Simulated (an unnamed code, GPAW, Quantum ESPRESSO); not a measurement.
**TiAu: programs and potentials compared**

```
CELL_PARAMETERS angstrom
4.61507 0.00000 0.00000
0.00000 2.95519 0.00000
0.00000 0.00000 4.94751
ATOMIC_POSITIONS crystal
Au 0.75000 0.50000 0.67589
Au 0.25000 0.50000 0.32411
Ti 0.75000 0.00000 0.17981
Ti 0.25000 0.00000 0.82019
```

The cell is a database's computed one, not the measured one.

Alike in all runs: task band structure; functional PBEsol; k mesh 6 × 9 × 6; occupations fermi-dirac, width 0.05 eV; no spin polarisation; no spin-orbit coupling. Pressure is positive in compression and, in plane waves, holds the error of the finite cutoff.

```tsv
program and potentials	plane-wave cutoff (eV)	notes	pressure (GPa)	largest force (eV/Å)
Quantum ESPRESSO, GBRV 1.5 PBEsol	612	-	-6.17	0.338
GPAW, PAW data sets generated for this functional	600	this data set often lies off other programs	-5.13	0.321
unnamed code, all-electron LAPW, scalar-relativistic	-	-	-5.93	0.330
```

Force on atom 3 (Ti), eV/Å:

| program and potentials | x | y | z |
| --- | --- | --- | --- |
| Quantum ESPRESSO, GBRV 1.5 PBEsol | 0.000 | 0.000 | 0.338 |
| GPAW, PAW data sets generated for this functional | 0.000 | 0.000 | 0.321 |
| unnamed code, all-electron LAPW, scalar-relativistic | 0.000 | 0.000 | 0.330 |

The pressure spans -6.17 (Quantum ESPRESSO, GBRV 1.5 PBEsol) to -5.13 GPa (GPAW, PAW data sets generated for this functional), with all-electron results at -5.93.

The functional is the same throughout but for its coding, so the spread measures potentials, basis and numerics; runs on potential files found faulty are left out.

Wall time with 4 atoms in the input: PBEsol band structure in the unnamed code, 63 s on 2 threads of Arm Neoverse V1. Time covers all that its run computed. The hosts were shared with other jobs. The unnamed code was a development build. The version of Quantum ESPRESSO was 7.5.
